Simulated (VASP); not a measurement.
A run of VASP 6.6.1:

INCAR

```
SYSTEM = Cs2O
PREC = Accurate
ENCUT = 450
EDIFF = 1E-6
ISMEAR = 0
SIGMA = 0.02
LREAL = .FALSE.
LASPH = .TRUE.
NELM = 80
ALGO = Normal
ISIF = 2
LWAVE = .FALSE.
LCHARG = .FALSE.
GGA = PE
NBANDS = 19
```

Contents of KPOINTS:

```
regular mesh
0
G
  4 4 4
  0 0 0
```

The input POSCAR:

```
Cs2O
1.0
    2.1280000000      1.2286013728      6.3300000000
   -2.1280000000      1.2286013728      6.3300000000
    0.0000000000     -2.4572027457      6.3300000000
Cs O
2 1
Direct
    0.7440000000      0.7440000000      0.7440000000
    0.2560000000      0.2560000000      0.2560000000
    0.0000000000      0.0000000000      0.0000000000
```

Potentials or basis: VASP PAW PBE potentials, release 64 (Cs_sv_GW, O_GW).

Launch:

```console
$ cat potpaw_PBE.64/Cs_sv_GW/POTCAR potpaw_PBE.64/O_GW/POTCAR > POTCAR
$ mpirun -np 1 vasp_std > vasp.out
```

Hardware: 1 thread of AMD EPYC 7R43 64-Core Processor (Zen 3) (shared host).

**Question.** How long does it take, and how much memory?

**Answer.** It took 100 s on 1 thread of AMD EPYC 7R43 64-Core Processor (Zen 3) (shared host), peak memory 0.29 GiB. Counts: scf iterations 18, k points 13.
